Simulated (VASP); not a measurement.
TiPbO3:

```
Pb Ti O
1.0
     3.96905    0.00000    0.00000
     0.00000    3.96905    0.00000
     0.00000    0.00000    3.96905
Pb Ti O
1 1 3
Direct
  0.00000 0.00000 0.00000
  0.50000 0.50000 0.50000
  0.00000 0.50000 0.50000
  0.50000 0.50000 0.00000
  0.50000 0.00000 0.50000
```

Measurements of this composition are mostly on another form, of space group No. 99.

Base run:

```yaml
Program: VASP 6.6.1
Functional: BLYP
Potentials_or_basis: VASP PAW PBE potentials, release 64 (Pb_d, Ti_sv, O)
Cutoff: 520 eV
k_mesh: 7 × 7 × 7
Occupations: fermi-dirac, width 0.05 eV
Spin: no spin polarisation
```

Its results: band gap on the k mesh 1.85 eV, indirect (least direct gap 1.85 eV); pressure 5.6 GPa.

**Question.** The run is repeated on the same cell with these changes: functional from BLYP to PBE; occupations from fermi-dirac, width 0.05 eV to gaussian, width 0.011 eV. What comes out?

**Answer.** Band gap on the k mesh 1.83 eV, indirect (least direct gap 1.83 eV); pressure -0.1 GPa.

Caveats: spin-orbit coupling is left out, which as a rule narrows the gap of such compounds by several tenths of an eV; the PAW data sets were made with another functional, which shifts forces and pressure a little (some runs); the mesh misses the band edges, which the band path finds closer together (some runs); an odd mesh through Γ misses points on the zone boundary, where band edges often lie (some runs).

Wall times with 5 atoms in the input: PBE single point, 48 s; BLYP band structure, 2.2 min. They ran on one MPI rank of Intel Xeon Platinum 8488C (Sapphire Rapids). Launch command: `mpirun -np 1 vasp_std > vasp.out`. The times give a sense of scale, and aren't a controlled comparison. The hosts were shared with other jobs.
